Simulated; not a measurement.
**MoRh$_{3}$ from LDA upwards**

The starting cell is an entry of the Crystallography Open Database (1966):

```
Mo Rh
1.0
     5.45600    0.00000    0.00000
    -2.72800    4.72503    0.00000
     0.00000    0.00000    4.35000
Mo Rh
2 6
Direct
  0.33333 0.66667 0.25000
  0.66667 0.33333 0.75000
  0.83300 0.66600 0.25000
  0.16700 0.83300 0.75000
  0.33400 0.16700 0.25000
  0.16700 0.33400 0.75000
  0.83300 0.16700 0.25000
  0.66600 0.83300 0.75000
```

Atoms and cell were relaxed at zero pressure with plane-wave PAW DFT (one set of PAW datasets, made under PBE, for all functionals; 420 eV; 7×7×7 Γ-centred mesh, fermi-dirac occupations of width 0.100 eV; no spin polarisation, no spin-orbit coupling, no dispersion correction), keeping the symmetry (P6_3/mmc, No. 194).

Question: How do the functionals compare with each other and with the entry?

Answer: The relaxed conventional cells:

```csv
functional,a (Å),c (Å),volume (Å³/atom),formation energy (eV/atom)
LDA,5.398,4.293,13.54,-0.284
PBEsol,5.432,4.320,13.80,-0.275
PBE,5.499,4.369,14.30,-0.258
the entry,5.456,4.350,14.02,–
```

LDA gives the smallest volume and PBE the largest, 5.6 % more, the usual order, since LDA overbinds and PBE's gradient terms loosen the lattice. Against the entry's volume: LDA -3.4 %, PBEsol -1.5 %, PBE +2.0 %; PBEsol and PBE come about as near. The formation energies span 0.03 eV an atom, lowest under LDA.

Caveats: each relaxation keeps the start's symmetry, so a distorted cell may lie lower; computed cells are at 0 K with fixed nuclei, while the entry holds thermal expansion, often some tenths of a per cent in volume and more in soft crystals; formation energies are at zero smearing against the elements' usual phases under the same functional, gases as free molecules, uncorrected.

Time and hardware: 4 timed runs behind this (inputs of 8 atoms) took 40 to 45 s of wall time each, on 2 threads of Arm Neoverse V2. Launch command: `dft run input.yaml --threads 2 --pin off --max-ram 5632MiB --backend cpu --events-out ev --progress --plain --runs-dir out`. The hosts were shared, so the times are rough. The program was a development build.
